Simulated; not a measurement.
**CaGaSiH: pressure against volume, fitted**

```
CELL_PARAMETERS angstrom
4.09110 0.00000 0.00000
-2.04555 3.54300 0.00000
0.00000 0.00000 4.76280
ATOMIC_POSITIONS crystal
Ca 0.33333 0.66667 0.00000
Ga 0.00000 0.00000 0.55680
Si 0.66667 0.33333 0.43370
H 0.00000 0.00000 0.92500
```

Atoms are numbered in the order listed.

The conventional cell has a = 4.091 Å, b = 4.091 Å, c = 4.763 Å, α = 90.00°, β = 90.00°, γ = 120.00°. Ca (atom 1) is surrounded by 3 H at 2.39 Å. Ga (atom 2) is surrounded by 1 H at 1.75 Å. Si (atom 3) is surrounded by 3 Ga at 2.43 Å. Around H (atom 4) lie 1 Ga at 1.75 Å.

The cell is COD entry 4124017, as deposited and not checked against the literature; nothing was relaxed.

Method: DFT, PBEsol, all-electron LAPW, scalar-relativistic.

Numerical set-up: a Γ-centred 8×8×6 k mesh, Fermi–Dirac smearing of 0.02 eV, basis error target 1 meV/atom, no spin polarisation.

The cell is scaled evenly. Fractional coordinates are held (clamped ions).

```json
{"V (Å³/atom)": "16.223", "P (GPa)": "1.75"}
{"V (Å³/atom)": "16.569", "P (GPa)": "0.25"}
{"V (Å³/atom)": "16.914", "P (GPa)": "-1.10"}
{"V (Å³/atom)": "17.086", "P (GPa)": "-1.72"}
{"V (Å³/atom)": "17.259", "P (GPa)": "-2.31"}
{"V (Å³/atom)": "17.432", "P (GPa)": "-2.87"}
{"V (Å³/atom)": "17.604", "P (GPa)": "-3.40"}
{"V (Å³/atom)": "17.949", "P (GPa)": "-4.38"}
```

(1) Fit a third-order Birch–Murnaghan curve to the pressures.

(2) Predict the pressure at the withheld volume, 18.294 Å³/atom.

Answers

(1) P = (3B0/2)(y^(7/2) − y^(5/2))[1 + (3/4)(B0′ − 4)(y − 1)] with y = (V0/V)^(2/3) fits within 0.01 GPa for V0 = 16.630 Å³/atom, B0 = 67.2 GPa and B0′ = 4.15.

(2) There y = 0.9384, so the fit gives -5.26 GPa; the run gave -5.26 GPa.

Run times: 9 timed runs behind this (inputs of 4 atoms) took 46 s to 1.7 min of wall time each (median 81 s), on one thread of Arm Neoverse V2 or Intel Xeon Platinum 8488C (Sapphire Rapids). Launch command: `dft run input.yaml --threads 1 --pin off --max-ram 4096MiB --backend cpu --events-out ev --progress --plain --runs-dir out`. The hosts were shared, so the times are rough. The program was a development build.
